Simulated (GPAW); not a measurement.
# TbTe in GPAW: convergence with smearing width (eV)

Input of the first run (smearing width (eV) 0.5); the others differ in this setting and in those tied to it:

File run.py:

```python
from ase.dft.bandgap import bandgap
from ase.io import read, write
from ase.units import GPa
from gpaw import GPAW, PW

atoms = read('TbTe.xyz')
atoms.set_initial_magnetic_moments([6.0, 0.0])

calc = GPAW(mode=PW(800),
            xc='PBE',
            kpts={'size': (6, 6, 6), 'gamma': True},
            occupations={'name': 'marzari-vanderbilt', 'width': 0.5},
            nbands=26,
            convergence={'density': 1e-05, 'energy': 1e-05},
            maxiter=100,
            txt='gpaw.txt')
atoms.calc = calc
energy = atoms.get_potential_energy()
forces = atoms.get_forces()
stress = atoms.get_stress()
calc.write('gs.gpw')
write('result.traj', atoms)
print(f'Energy: {energy:.6f} eV')
print('Forces (eV/A):')
print(forces.round(4))
print('Stress (GPa):', (stress / GPa).round(3))
print('Moments:', calc.get_magnetic_moments().round(3))
print('Fermi level:', round(calc.get_fermi_level(), 4), 'eV')
print(f'Gap: {bandgap(calc)[0]:.4f} eV, direct: {bandgap(calc, direct=True)[0]:.4f} eV')
```

TbTe.xyz

```xyz
2
Lattice="0.0000000000 3.0550000000 3.0550000000 3.0550000000 0.0000000000 3.0550000000 3.0550000000 3.0550000000 0.0000000000" Properties=species:S:1:pos:R:3 pbc="T T T"
Tb     0.0000000000      0.0000000000      0.0000000000
Te     3.0550000000      3.0550000000      3.0550000000
```

Potentials or basis: GPAW PAW data sets (gpaw-data 1.2.1), pw.

Launch:

```console
$ OMP_NUM_THREADS=1 python run.py
```

Hardware: 1 thread of Arm Neoverse V1, on a shared host.

| smearing width (eV) | energy less the tightest run, at zero smearing (meV/atom) | pressure (GPa) | largest site moment (μB) | SCF cycles | CPU time (s) | peak memory (GiB) |
| --- | --- | --- | --- | --- | --- | --- |
| 0.5 | -154.88 | 4.65 | 5.54 | 17 | 100 | 0.26 |
| 0.3 | -71.14 | 4.25 | 5.55 | 15 | 92 | 0.26 |
| 0.2 | -35.83 | 3.99 | 5.55 | 17 | 100 | 0.26 |
| 0.15 | -21.27 | 3.86 | 5.56 | 17 | 100 | 0.26 |
| 0.1 | -9.92 | 3.72 | 5.57 | 19 | 110 | 0.26 |
| 0.05 | -2.77 | 3.61 | 5.58 | 18 | 110 | 0.26 |
| 0.025 | -0.47 | 3.62 | 5.57 | 18 | 110 | 0.26 |
| 0.01 | 0.00 | 3.60 | 5.57 | 17 | 100 | 0.26 |

Against the tightest run, the energy stays within 1 meV/atom from 0.025 on; the pressure stays within 0.1 GPa from 0.05 on; the largest site moment stays within 0.02 μB from 0.15 on. Narrower smearing needs a denser k mesh, so at a fixed mesh the narrowest width isn't the most accurate. The tightest run that finished is the yardstick and may itself not be fully converged.

Caveat, for the tightest run too: one-centre terms of the f shell are cut off; the magnetic or orbital state may not be the lowest; this smearing can pin the Fermi level at a band edge; spin-orbit coupling is left out, which moves the levels of the heavy elements; without U or exact exchange the f levels are misplaced, which can close gaps and shift moments and volumes. The state reached can hang on the start; a lower one may exist.
